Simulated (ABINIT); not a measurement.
BaF2:

```
CELL_PARAMETERS angstrom
4.45539 0.00000 0.00000
-2.22770 3.85848 0.00000
0.00000 0.00000 6.21667
ATOMIC_POSITIONS crystal
Ba 0.66667 0.33333 0.75000
Ba 0.33333 0.66667 0.25000
F 0.33333 0.66667 0.75000
F 0.66667 0.33333 0.25000
F 0.00000 0.00000 0.00000
F 0.00000 0.00000 0.50000
```

The cell comes from a database or a generator and needn't be the stable form of this composition.

| Property | Result |
| --- | --- |
| Program | ABINIT 10.8.3 (patched build) |
| Task | relaxation of cell and atoms |
| Functional | PBEsol |
| Potentials or basis | PseudoDojo NC SR PBEsol v0.4.1 standard |
| Cutoff | 1143 eV |
| k mesh | 4 × 4 × 3 |
| Occupations | fermi-dirac, width 0.05 eV |
| Spin | no spin polarisation |

At the start: pressure -4.1 GPa; volume 17.81 Å³/atom.

Task: How do energy, volume and symmetry change on relaxing?

Result: Over 9 steps the energy falls by 16.5 meV/atom and the volume is 16.52 Å³/atom (-7.2 %); space group P6_3/mmc (No. 194, to 0.05 Å).

Step by step:
```tsv
step	energy change (eV)	largest force (eV/Å)	pressure (GPa)	volume (Å³)
1	0.0000	0.0000	-4.08	106.87
2	-0.0322	0.0000	-3.39	105.54
3	-0.0908	0.0000	0.32	99.78
4	-0.0922	0.0000	-0.13	100.33
5	-0.0930	0.0000	-0.22	100.39
6	-0.0971	0.0000	-0.45	100.11
7	-0.0985	0.0000	-0.28	99.56
8	-0.0989	0.0000	-0.06	99.19
9	-0.0989	0.0000	0.00	99.12
```

Final structure:
```yaml
crystal:
  lattice:
    - [4.37255, 0.00000, 0.00000]
    - [-2.18627, 3.78674, 0.00000]
    - [0.00000, 0.00000, 5.98661]
  atoms:
    - { symbol: Ba, position: [0.66667, 0.33333, 0.75000] }
    - { symbol: Ba, position: [0.33333, 0.66667, 0.25000] }
    - { symbol: F, position: [0.33333, 0.66667, 0.75000] }
    - { symbol: F, position: [0.66667, 0.33333, 0.25000] }
    - { symbol: F, position: [0.00000, 0.00000, 0.00000] }
    - { symbol: F, position: [0.00000, 0.00000, 0.50000] }
```

Caveat: this set's barium file shifts pressures by 1 GPa against other sets; this release of the barium file is off.

The PBEsol cell relaxation behind this (6 atoms in its input) took 6.5 min of wall time on 4 MPI ranks of Intel Xeon Platinum 8259CL (Skylake/Cascade Lake). The command was `mpirun --bind-to none -np 4 abinit run.abi > log 2>&1`. The host was shared with other jobs, which can slow a run.
